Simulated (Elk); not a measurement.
Runs of Elk 11.2.3 (patched build) on BaS. It takes space group Fm-3m (No. 225, cubic). The conventional cell has a = 6.388 Å, b = 6.388 Å, c = 6.388 Å, α = 90.00°, β = 90.00°, γ = 90.00°. Ba (site symmetry m-3m) is surrounded by 6 S at 3.19 Å. Around S (site symmetry m-3m) lie 6 Ba at 3.19 Å. 

```tsv
task	level	potentials or basis	spin	cell	k mesh	smearing	tasks	lorbcnd	nempty	maxscl	spinorb	gap on the mesh (eV)
optical spectrum	BJ06	APW+lo with conduction local orbitals	SOC, no magnetisation	volume scaled by 1.08	6 × 6 × 6	fermi-dirac 0.136 eV	[0, 120, 121]	yes	30	80	yes	2.50
band structure	r2SCAN	APW+lo	off	as given	7 × 7 × 7	fermi-dirac 0.05 eV	[0, 21, 33, 43, 53]	-	8	80	-	(b)
electron localisation function	BLYP	APW+lo	SOC, no magnetisation	as given	6 × 6 × 6	fermi-dirac 0.05 eV	[0, 53, 33, 43]	-	12	120	yes	2.25
band structure	PW91	APW+lo	off	as given	7 × 7 × 7	fermi-dirac 0.05 eV	[0, 21]	-	8	120	-	2.26
band structure	r2SCAN	APW+lo	SOC, no magnetisation	as given	7 × 7 × 7	fermi-dirac 0.05 eV	[0, 21, 33, 43, 53]	-	12	80	yes	(a)
```

Alike in all rows: rgkmax 8.

Task: Fill in the values left out.

Result: (a) 2.36; (b) 2.41.

Caveats: spin-orbit coupling enters by a second variation, which tends to give splittings of heavy p shells too low and no reliable volumes (some runs); this program builds an approximate local potential for meta-GGAs, so gaps lie well below those of generalised Kohn-Sham codes, and volumes and moduli can be off by 1 to 2 % and 10 % (some runs); spin-orbit coupling is left out, which moves the levels of the heavy elements (some runs); the basis isn't converged for spectra (some runs); this is a model potential without an energy functional, so only levels have meaning (some runs); spectra need much finer meshes, so this one isn't converged (some runs).

A k mesh can miss the band edges, and rows without SOC leave out spin-orbit coupling on Ba.

Timing: 5 timed runs behind this (inputs of 2 atoms) took 8.3 s to 12 min of wall time each (median 2.8 min), on 4 threads of Arm Neoverse N1 or Arm Neoverse V2. For example: PW91 band structure, 8.3 s; r2SCAN band structure, 2.8 min; r2SCAN band structure with spin-orbit coupling, 12 min. Launch command of the longest: `OMP_NUM_THREADS=4 elk`. This isn't a like-for-like benchmark. The hosts were shared with other jobs, which can slow a run.
